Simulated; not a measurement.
# CdCl2 (R-3m) in the unnamed code: settings compared

The runs below take CdCl2 through band structure, with HSE06, PBE0.

All numbers are computed with the unnamed code; they aren't measurements. Logs are shortened: lines on timing, memory, paths and dates and some standing lists are left out, and cuts for length are marked.

## 1. Starting point

It takes space group R-3m (No. 166, trigonal). The conventional cell has a = 3.850 Å, b = 3.850 Å, c = 17.460 Å, α = 90.00°, β = 90.00°, γ = 120.00°. Cd (site symmetry -3m) is surrounded by 6 Cl at 2.66 Å. Around Cl (site symmetry 3m) lie 3 Cd at 2.66 Å.

## 2. Band structure, HSE06

input reads:

```
crystal:
  lattice:
    - [1.925, 1.1113992682, 5.82]
    - [-1.925, 1.1113992682, 5.82]
    - [0.0, -2.2227985364, 5.82]
  atoms:
    - { symbol: Cd, position: [0.0, 0.0, 0.0] }
    - { symbol: Cl, position: [0.75, 0.75, 0.75] }
    - { symbol: Cl, position: [0.25, 0.25, 0.25] }
hamiltonian:
  xc: hse06
  pseudopotentials: { kind: paw }
kpoints:
  mp_grid: { grid: [6, 6, 6] }
  band_path:
    path:
      - [[0.0, 0.0, 0.0], [0.5, 0.0, 0.0], [0.5, 0.1909776757, -0.1909776757]]
      - [[0.8090223243, 0.5, 0.1909776757], [0.5, 0.5, 0.5], [0.0, 0.0, 0.0], [0.3454888378, 0.0, -0.3454888378]]
      - [[0.6545111622, 0.3454888378, 0.0], [0.5, 0.5, 0.0], [0.6545111622, 0.6545111622, 0.1909776757], [0.5, 0.5, 0.5]]
      - [[0.5, 0.0, 0.0], [0.8090223243, 0.3454888378, 0.3454888378]]
    npoints: 4
scf:
  occupations: { method: fermi_dirac, width: 0.05 }
  n_extra_bands: 7
output:
  forces: true
  stress: true
  eigenvalues: true
  fatbands: false
```

Potentials or basis: unnamed-code PAW.

The log of the run:

```text
Warning: output.stress: scf.convergence.dr2_threshold = 1e-7 eV (the SCF's general default) is looser than the 3e-10 eV advised for a printed stress (1e-10 eV for each atom of the cell: 3). What an SCF threshold leaves in a stress goes as its square root, and in the free energy as the threshold itself, and one threshold admits the most on a small cell: of the crystals measured, under no hybrid functional and no lock of the moments, on runs that ended without the residual-converged pass, on stresses that held no estimate of that error, the worst erred by over 100 MPa in a component at 1e-7 eV an atom and by under 5 at 1e-10. Set scf.convergence.dr2_threshold to 3e-10 eV or tighter. The threshold is an SCF's pass mark: one that does not reach it within its budget of iterations ends unconverged, or closes short of it on a stop that the run arms, and scf.convergence.dr2_threshold's page says what that costs each kind of run
Warning: output.stress: scf.exx.energy_threshold = 1e-6 eV is looser than the 3e-8 eV advised for a stress under a hybrid functional (1e-8 eV for each atom of the cell: 3). Every SCF of the exchange loop can meet its threshold on dr2 while the loop round them stops early: no threshold on dr2 bounds what that leaves in the stress. Set scf.exx.energy_threshold to 3e-8 eV or tighter. The threshold is the loop's pass mark: a loop that does not reach it within its budget of cycles ends unconverged, and scf.exx.energy_threshold's page has the law
basis.fft_grid_basis auto: the FFT boxes are laid along the combinations [[1, 0, -1], [0, 1, -1], [0, 0, 1]] of the cell's own vectors, 3.850, 3.850 and 6.230 Å long. The dense box has 27×27×45 points. Along the cell's own vectors, as sized, it would have 45×45×45, 2.78 times as many. Of the 12 symmetry operations that the crystal satisfies within crystal.symmetry.tolerance (time reversal apart; of a slab, those that keep its plane) the dense box along the cell's own vectors carries 12, and the one as laid loses 8 of those. basis.fft_grid_basis: typed keeps the cell's own vectors: state it where this run's energies or levels are differenced outside the engine with another run's, or held beside a run that keeps those vectors.
scf.n_extra_bands = 7 over 17 filled bands (N_el = 34.0): the run solves 24 bands
GPUs: using 1 of 1 available (devices: 1).
Engine: dft, x86_64-unknown-linux-gnu
Pseudopotentials: kind: paw
Pseudopotential: Cd, paw, valence charge 20, recommended cutoff 420 eV (normal), Cd.paw
Pseudopotential: Cl, paw, valence charge 7, recommended cutoff 420 eV (normal), Cl.paw
Functional definition: HSE06
  parameter a = 0.25
  parameter omega = 0.11/bohr
  exchange = pbe_x - a*pbe_x_sr(omega) + a*exact_x_sr(omega)
  correlation = pbe_c
device memory: the entry about to start is reckoned to put 0.8 GiB on a device that reports 36.9 GiB free (of which the cap on the GPU budget leaves the run 18.0 GiB)
GPU FFT provider: cuFFT
GPU libraries: cuBLAS 13.8.2, cuFFT 12.4.0, cuSOLVER 12.3.4
Crystal: 3 atoms, lattice volume = 74.709 Å³
Basis set: ecut = 420 eV, 1465 PW (Γ), FFT grids on a1−a3, a2−a3, a3, exchange–correlation on 54×54×90 points (8 copies of the dense FFT grid, shifted against one another)
Bands: 24, of which v1, the nominal top of the filled ones, is band 17 counted from 1 (16 counted from 0)
Symmetry: 12 space group operations
Space group: R-3m (ITA 166), of the structure as read, at distance tolerance 4.2e-5 Å
k-points: 32 of 216
Non-local potential: Cd, projectors of the file, l = 0: 3, l = 1: 2, l = 2: 2, l = 3: 1
Non-local potential: Cl, projectors of the file, l = 0: 2, l = 1: 2, l = 2: 2
PAW form: soft (Blöchl's): semilocal exchange-correlation on the pseudo side does not see the compensation charge
PAW frozen core: Cd, regenerated for the run's functional, and the local potential with it (the file was generated under x = pbe(κ = 0.804, μ = 0.2195149727645171), c = pbe(β = 0.06672455060314922))
PAW frozen core: Cl, regenerated for the run's functional, and the local potential with it (the file was generated under x = pbe(κ = 0.804, μ = 0.2195149727645171), c = pbe(β = 0.06672455060314922))
PAW one-centre angular grid: Cd, 590 points (default); XC on 64 Gauss nodes
PAW one-centre angular grid: Cl, 110 points (default); XC on 64 Gauss nodes
Initial density: superposition of atomic densities (neutral atoms: chi_scale 0, normalization atom), corrected by the library's trained network
Initial wavefunctions: pseudopotential atomic-orbital guess
GPU buffer pool allocated for 32805 grid points (all kernels)
GPU transforms: local potential and band sums: pruned to the plane-wave sphere, on 25×25×45
Functional: x = pbe(κ = 0.804, μ = 0.2195149727645171), c = pbe(β = 0.06672455060314922), warm-up for x = pbe(κ = 0.804, μ = 0.2195149727645171) + 0.25 (exact − pbe) at short range (hse, ω = 0.20786987370883472 Å⁻¹), c = pbe(β = 0.06672455060314922); HSE06 as pw.x's `hse` composes it (authors' and Libxc's form: `xc: wpbeh`)
SCF iter   1: F=—  HF=-10416.715053 eV  |F-HF|=—  |Δ(HF+E_count)|=         —  Δρ=9.59e-4  dr2=4.82e-4  ethr=1.77e-3  ⟨swp⟩=2.0  Hψ=5355  notcnv=0
preconditioner: auto → none  [insulator: Δε(μ)=3.409 eV  Ē_g=14.093 eV  σ=0.050 eV  W_gap=1.00  n_scr=22 (ndim 8)  ℏωp=21.9 eV  f_vac=0.122  D(μ)=0.00/eV (n_scr^D=0)]
iter 2 solved again at ethr=2.99e-8 eV; its pass at ethr=1.42e-6 eV (dr2=1.02e-5 eV) is discarded
SCF iter   2: F=-10416.714893 eV  HF=-10416.714871 eV  |F-HF|=2.20e-5  |Δ(HF+E_count)|=   1.82e-4  Δρ=2.04e-4  dr2=1.02e-5  ethr=2.99e-8  ⟨swp⟩=2.3  Hψ=3292  notcnv=0  defer=1
SCF 1 stopped early in 2 iterations: F = -10416.714893 eV  dr2 = 1.02e-5
device memory: the entry about to start is reckoned to put 1.4 GiB (of the 1.5 GiB reckoned in all, the device holds 0.1 GiB already) on a device that reports 36.4 GiB free (of which the cap on the GPU budget leaves the run 17.9 GiB)
GPU FFT provider: cuFFT
GPU libraries: cuBLAS 13.8.2, cuFFT 12.4.0, cuSOLVER 12.3.4
Initial density: handed on by an earlier stage of this run
Initial wavefunctions: those handed on with the density
GPU buffer pool allocated for 32805 grid points (all kernels)
GPU transforms: local potential and band sums: pruned to the plane-wave sphere, on 25×25×45
Functional: x = pbe(κ = 0.804, μ = 0.2195149727645171) + 0.25 (exact − pbe) at short range (hse, ω = 0.20786987370883472 Å⁻¹), c = pbe(β = 0.06672455060314922); HSE06 as pw.x's `hse` composes it (authors' and Libxc's form: `xc: wpbeh`)
Exchange kernel: α = 0.2500, screened, ω = 0.2079 Å⁻¹, Wigner–Seitz truncation, v(0) = 1046.6692 eV·Å³, q-mesh 6×6×6, nearest image of the exchange supercell L = 23.10 Å, pair-density grid 24×24×40, without the augmentation charges, whose exchange is taken in its separable form by FFT convolution over the k-point mesh (the finest that the files' search goes to), smooth part of the exact exchange by density-matrix convolution in up to 5.01 GiB of GPU memory as planned if the GPU has room (build and FFT work areas not counted)
Frozen-core exchange: fock
SCF iter   1: F=—  HF=-10421.937562 eV  |F-HF|=—  |Δ(HF+E_count)|=         —  Δρ=5.91e-3  dr2=2.02e-2  ethr=2.99e-7  ⟨swp⟩=7.8  Hψ=3932  notcnv=0
preconditioner: auto → none  [insulator: Δε(μ)=4.773 eV  Ē_g=16.199 eV  σ=0.050 eV  W_gap=1.00  n_scr=22 (ndim 8)  ℏωp=21.9 eV  f_vac=0.121  D(μ)=0.00/eV (n_scr^D=0)]
SCF iter   2: F=—  HF=-10421.932484 eV  |F-HF|=—  |Δ(HF+E_count)|=   5.08e-3  Δρ=2.32e-3  dr2=2.96e-3  ethr=2.99e-7  ⟨swp⟩=4.0  Hψ=2244  notcnv=0
SCF iter   3: F=—  HF=-10421.941646 eV  |F-HF|=—  |Δ(HF+E_count)|=   9.16e-3  Δρ=1.36e-3  dr2=1.11e-3  ethr=2.99e-7  ⟨swp⟩=4.4  Hψ=2386  notcnv=0
SCF iter   4: F=—  HF=-10421.941386 eV  |F-HF|=—  |Δ(HF+E_count)|=   2.60e-4  Δρ=2.66e-4  dr2=4.58e-5  ethr=2.99e-7  ⟨swp⟩=3.0  Hψ=1894  notcnv=0
SCF iter   5: F=—  HF=-10421.941510 eV  |F-HF|=—  |Δ(HF+E_count)|=   1.24e-4  Δρ=1.29e-4  dr2=1.76e-5  ethr=8.52e-8  ⟨swp⟩=3.0  Hψ=1886  notcnv=0
SCF iter   6: F=-10421.941505 eV  HF=-10421.941505 eV  |F-HF|=6.93e-7  |Δ(HF+E_count)|=   4.16e-6  Δρ=3.08e-5  dr2=1.92e-6  ethr=4.86e-8  ⟨swp⟩=3.0  Hψ=1484  notcnv=0
SCF 2 stopped early in 6 iterations: F = -10421.941505 eV  dr2 = 1.92e-6
  Residual-converged pass: ⟨swp⟩=3.7  Hψ=1845  notcnv=0  max |occ|·‖R‖ = 6.6e-6 eV (tolerance 6.7e-6 eV)  dr2=1.93e-6  dr2_onsite=3.02e-8  max |Δocc| = 0.0e0
hybrid outer 1: dexx = +1.031e-2 eV, tail = 2.97e-5 eV
GPU FFT provider: cuFFT
GPU libraries: cuBLAS 13.8.2, cuFFT 12.4.0, cuSOLVER 12.3.4
GPU buffer pool allocated for 32805 grid points (all kernels)
GPU transforms: local potential and band sums: pruned to the plane-wave sphere, on 25×25×45
Exchange kernel: α = 0.2500, screened, ω = 0.2079 Å⁻¹, Wigner–Seitz truncation, v(0) = 1046.6692 eV·Å³, q-mesh 6×6×6, nearest image of the exchange supercell L = 23.10 Å, pair-density grid 24×24×40, without the augmentation charges, whose exchange is taken in its separable form by FFT convolution over the k-point mesh (the finest that the files' search goes to), smooth part of the exact exchange by density-matrix convolution in up to 5.01 GiB of GPU memory as planned if the GPU has room (build and FFT work areas not counted)
Frozen-core exchange: fock
SCF iter   1: F=—  HF=-10421.941519 eV  |F-HF|=—  |Δ(HF+E_count)|=         —  Δρ=4.14e-5  dr2=3.10e-7  ethr=4.37e-7  ⟨swp⟩=4.7  Hψ=1880  notcnv=0
preconditioner: auto → none  [insulator: Δε(μ)=4.804 eV  Ē_g=16.191 eV  σ=0.050 eV  W_gap=1.00  n_scr=22 (ndim 8)  ℏωp=21.9 eV  f_vac=0.125  D(μ)=0.00/eV (n_scr^D=0)]
SCF iter   2: F=—  HF=-10421.941519 eV  |F-HF|=—  |Δ(HF+E_count)|=   1.47e-7  Δρ=1.75e-5  dr2=1.01e-7  ethr=8.48e-10  ⟨swp⟩=4.0  Hψ=1976  notcnv=0
SCF iter   3: F=—  HF=-10421.941519 eV  |F-HF|=—  |Δ(HF+E_count)|=   2.17e-8  Δρ=7.62e-6  dr2=1.10e-8  ethr=2.67e-10  ⟨swp⟩=3.3  Hψ=1488  notcnv=0
SCF iter   4: F=—  HF=-10421.941519 eV  |F-HF|=—  |Δ(HF+E_count)|=   9.00e-9  Δρ=1.90e-6  dr2=1.47e-9  ethr=3.13e-11  ⟨swp⟩=4.3  Hψ=2023  notcnv=0  defer=3
SCF iter   5: F=-10421.941519 eV  HF=-10421.941519 eV  |F-HF|=6.55e-11  |Δ(HF+E_count)|=  5.78e-10  Δρ=2.58e-7  dr2=8.78e-11  ethr=4.30e-12  ⟨swp⟩=3.2  Hψ=1680  notcnv=0
SCF 3 converged in 5 iterations: F = -10421.941519 eV  dr2 = 8.78e-11
  Residual-converged pass: ⟨swp⟩=2.9  Hψ=1224  notcnv=0  max |occ|·‖R‖ = 5.4e-7 eV (tolerance 5.4e-7 eV)  dr2=9.13e-11  dr2_onsite=1.85e-12  max |Δocc| = 0.0e0
hybrid outer 2: dexx = +2.628e-7 eV, tail = 2.18e-8 eV, Δε = 2.78e-3 eV (about 8.96e-5 eV left of the loop's levels), ΔF = 6.52e-4 eV/Å (tail 3.07e-4)
device memory: the entry about to start is reckoned to put 0.5 GiB on a device that reports 36.4 GiB free (of which the cap on the GPU budget leaves the run 18.0 GiB)
NSCF: frozen V_eff on 40 k-points, pencils in batches of 32, up to order 108
hybrid SCF converged: 2 outer / 11 inner (+2 warm-up), last move |dexx| = 2.63e-7 eV, tail = 2.18e-8 eV
Stability not checked: this state was not tested for a lower state beside it, because the functional holds exact exchange (a hybrid, or Hartree-Fock), whose exchange loop this test does not read (fock_operator; see scf.lower_state_search)
Free energy (F): -10421.941520 eV
Frozen-core exchange: fock
Harris-Foulkes:  -10421.941520 eV  (|F-HF|=6.55e-11)
Internal energy: -10421.941520 eV  (E = F + TS)
E sigma→0 (E₀):  -10421.941520 eV
Fermi energy:    5.448687 eV
--- Per-component energies (eV) ---
  E_band       = -645.614971
  E_kinetic    = 826.999218
  E_local      = -4980.667533  (includes V_loc(G=0)·N_el)
  E_nonlocal   = 93.112185
  E_hartree    = 2249.309744
  E_xc         = -312.108516
  E_vxc        = -368.801264  (∫ρ·V_xc dr)
  E_exx        = -118.945507  (= α·E_x^exact, valence–valence)
  E_paw        = -5368.847188  (= ΣΔE_a)
  E_vpaw       = -476.988009  (= ΣTr[D̂ρ^β])
  E_aug_tail   = 0.000193  (compensation charges beyond the density's cutoff)
  E_ewald      = -2809.969811
  E_core_change = -0.824305  (= ΣΔE_core)
  E_smearing   = -0.000000  (= −TS)
  E_closure    = 0.000000  (closes the sum)
  Σ components = -10421.941520   (vs F -10421.941520, Δ=-1.82e-12)
--- Forces (eV/Å), atoms counted from 1 ---
  atom   1  Cd     0.00000000     0.00000000     0.00000000
  atom   2  Cl     0.00000000     0.00000000    -0.26603109
  atom   3  Cl     0.00000000    -0.00000000     0.26603109
  max |Σ_I F_I| component: 0.00e0 eV/Å
--- Stress (GPa, compression-positive) ---
        0.334291       0.000000       0.000000
        0.000000       0.334291       0.000000
        0.000000       0.000000       0.102143
  P = ⅓ Tr σ = 0.2569 GPa (2.569 kbar)
--- Band table (eV; the first three rows and the last of 32) ---
  k-point 0: bands = ["-102.0502", "-61.8059", "-61.8058", "-61.8058", "-12.0146", "-11.2359", "-4.5783", "-4.5783", "-4.3742", "-4.1501", "-4.1501", "-0.2631", "2.3442", "2.3442", "2.7328", "2.7328", "2.7731", "7.7700", "10.4794", "13.5325", "13.5325", "15.7032", "16.2151", "16.2151"]
  k-point 1: bands = ["-102.0502", "-61.8062", "-61.8059", "-61.8059", "-11.8867", "-11.2494", "-4.5345", "-4.4877", "-4.3056", "-4.1729", "-4.1474", "-0.1677", "1.5955", "2.1067", "2.1374", "2.6840", "2.7909", "8.6218", "11.3277", "12.5529", "13.9612", "15.2411", "15.8922", "16.5124"]
  k-point 2: bands = ["-102.0502", "-61.8068", "-61.8060", "-61.8057", "-11.6058", "-11.2826", "-4.4866", "-4.3757", "-4.1989", "-4.1192", "-4.0912", "-0.1302", "0.6746", "1.2827", "1.7149", "2.5219", "2.6134", "9.4373", "11.6869", "13.3695", "14.4825", "14.5241", "14.8337", "16.0724"]
  k-point 31: bands = ["-102.0502", "-61.8059", "-61.8059", "-61.8059", "-11.8142", "-11.4778", "-4.5748", "-4.5748", "-4.3259", "-4.1499", "-4.1499", "0.4490", "1.5394", "2.1937", "2.1937", "2.8737", "2.8737", "8.9520", "10.5447", "13.8891", "13.8891", "15.3777", "15.5104", "16.6910"]
```

Wall time 1.7 min (1 × NVIDIA H100 80GB HBM3 with 2 threads of AMD EPYC 7R13 (Zen 3), shared host); peak memory 3.5 GiB.

Results:

```yaml
Free_energy: -10421.9415 eV
Pressure: 0.3 GPa
Largest_force: 0.266 eV/Å
Band_gap_on_the_k_mesh: 4.80 eV, indirect (least direct gap 5.00 eV)
Band_gap_along_the_path: 4.80 eV, indirect (least direct gap 5.00 eV)
```

Forces on the atoms (eV/Å):
```
Cd   0.000  0.000  0.000
Cl   0.000  0.000 -0.266
Cl   0.000  0.000  0.266
```

Levels at the corners of the path, in eV from the valence-band top:
```csv
point,band 15,band 16,band 17,band 18,band 19,band 20
Γ,-0.24,-0.24,-0.19,4.80,7.51,10.56
L,-1.46,-0.75,-0.39,6.46,8.77,10.65
B1,-1.73,-0.51,-0.37,6.69,9.44,9.84
B,-1.73,-0.51,-0.37,6.69,9.44,9.84
Z,-0.77,-0.09,-0.09,5.98,7.58,10.92
Γ,-0.24,-0.24,-0.19,4.80,7.51,10.56
X,-1.73,-0.50,-0.39,6.72,9.57,9.80
Q,-1.73,-0.50,-0.39,6.72,9.57,9.80
F,-1.21,-0.09,0.00,5.85,7.92,10.24
P1,-1.25,-0.24,-0.15,5.99,8.22,10.37
Z,-0.77,-0.09,-0.09,5.98,7.58,10.92
L,-1.46,-0.75,-0.39,6.46,8.77,10.65
P,-1.25,-0.24,-0.15,5.99,8.22,10.37
```

Caveat: the cell's inner coordinates are idealised or old, which leaves forces on the atoms; the PAW data sets come from PBE, with cores solved anew for the run's functional, which leaves a small shift of forces and pressure; the thresholds are loose for stress.

## 3. Band structure, PBE0

input: that of step 2 with these lines changed.

```diff
@@ -10,3 +10,3 @@
 hamiltonian:
-  xc: hse06
+  xc: pbe0
   pseudopotentials: { kind: paw }
@@ -29 +29,5 @@
   fatbands: false
+  write_density: true
+  write_potential: true
+  elf: true
+  volumetric_format: npy
```

Potentials or basis: unnamed-code PAW.

Run time: 92 s. Hardware: 1 × NVIDIA H100 80GB HBM3 with 2 threads of AMD EPYC 7R13 (Zen 3), shared host; peak memory 3.4 GiB.

It converged, with:

```yaml
Free_energy: -10421.7154 eV
Pressure: 0.2 GPa
Largest_force: 0.275 eV/Å
Band_gap_on_the_k_mesh: 5.52 eV, indirect (least direct gap 5.72 eV)
Band_gap_along_the_path: 5.52 eV, indirect (least direct gap 5.72 eV)
```

Forces on the atoms (eV/Å):
```
Cd   0.000  0.000  0.000
Cl   0.000  0.000 -0.275
Cl   0.000  0.000  0.275
```

Stress tensor (GPa, compression positive):
```
0.23 0.00 0.00
0.00 0.23 0.00
0.00 0.00 0.02
```

Levels at the corners of the path, in eV from the valence-band top:
```csv
point,band 15,band 16,band 17,band 18,band 19,band 20
Γ,-0.23,-0.23,-0.19,5.52,8.24,11.32
L,-1.47,-0.76,-0.39,7.22,9.51,11.41
B1,-1.75,-0.52,-0.37,7.45,10.19,10.59
B,-1.75,-0.52,-0.37,7.45,10.19,10.59
Z,-0.78,-0.09,-0.09,6.73,8.31,11.68
Γ,-0.23,-0.23,-0.19,5.52,8.24,11.32
X,-1.74,-0.51,-0.40,7.48,10.32,10.55
Q,-1.74,-0.51,-0.40,7.48,10.32,10.55
F,-1.22,-0.09,0.00,6.60,8.65,10.99
P1,-1.26,-0.25,-0.15,6.74,8.96,11.12
Z,-0.78,-0.09,-0.09,6.73,8.31,11.68
L,-1.47,-0.76,-0.39,7.22,9.51,11.41
P,-1.26,-0.25,-0.15,6.74,8.96,11.12
```

Caveat: the cell's inner coordinates are idealised or old, which leaves forces on the atoms; the PAW data sets come from PBE, with cores solved anew for the run's functional, which leaves a small shift of forces and pressure; the thresholds are loose for stress.
